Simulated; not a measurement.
A run of the program is set up as follows.

File input.yaml:

```yaml
crystal:
  lattice:
    - [-2.16576158, 2.16576158, 4.90647987]
    - [2.16576158, -2.16576158, 4.90647987]
    - [2.16576158, 2.16576158, -4.90647987]
  atoms:
    - { symbol: Eu, position: [0.00163299, 0.00163299, 0.0], spin: 7.0 }
    - { symbol: Ge, position: [0.58318451, 0.58318451, 0.0] }
    - { symbol: Ge, position: [0.74737291, 0.24737291, 0.5] }
    - { symbol: Ge, position: [0.24737291, 0.74737291, 0.5] }
    - { symbol: Ni, position: [0.34593768, 0.34593768, 0.0], spin: 1.0 }
hamiltonian:
  xc: pbesol
  pseudopotentials: { kind: paw }
  dispersion: d4
magnetization:
  spin_polarized: true
kpoints:
  mp_grid: { grid: [9, 9, 9] }
scf:
  occupations: { method: fermi_dirac, width: 0.05 }
output:
  forces: true
  stress: true
  write_density: true
  write_potential: true
  elf: true
  volumetric_format: npy
relax:
  f_tol: 0.01
  max_steps: 40
  cell: { stress_tol: 0.05 }
```

Potentials or basis: built-in PAW.

Run with:

```sh
$ dft run input.yaml --threads 2 --pin off --max-ram 5632MiB --backend cpu --events-out ev --progress --plain --runs-dir out
```

Q: Estimate the relaxed cell.

A: a = 5.692 Å, b = 5.692 Å, c = 5.692 Å, α = 136.06°, β = 136.06°, γ = 63.89°.

Q: Predict the space group after relaxing (to 0.05 Å).

A: I4mm (No. 107).

Q: What does it give for the site moments?

A: Eu +6.65; Ge -0.01; Ni -0.02 μB.

Q: What does it give for the net moment?

A: 6.73 μB per cell.

Final structure:
```
Eu Ge Ni
1.0
    -2.12948    2.12948    4.82989
     2.12948   -2.12948    4.82989
     2.12948    2.12948   -4.82989
Eu Ge Ni
1 3 1
Cartesian
  0.0000 0.0000 0.0267
  0.0000 0.0000 5.6180
  0.0000 2.1295 2.3914
  2.1295 0.0000 2.3914
  0.0000 0.0000 3.3427
```

 The state reached can hang on the start; a lower one may exist.

Timing: the PBEsol+D4 cell relaxation behind this (5 atoms in its input) needed 1.7 min on 2 threads of AMD EPYC 9R45 (Zen 5), with a peak memory of 0.84 GiB. The host was shared, so the time is rough. The program was a development build.
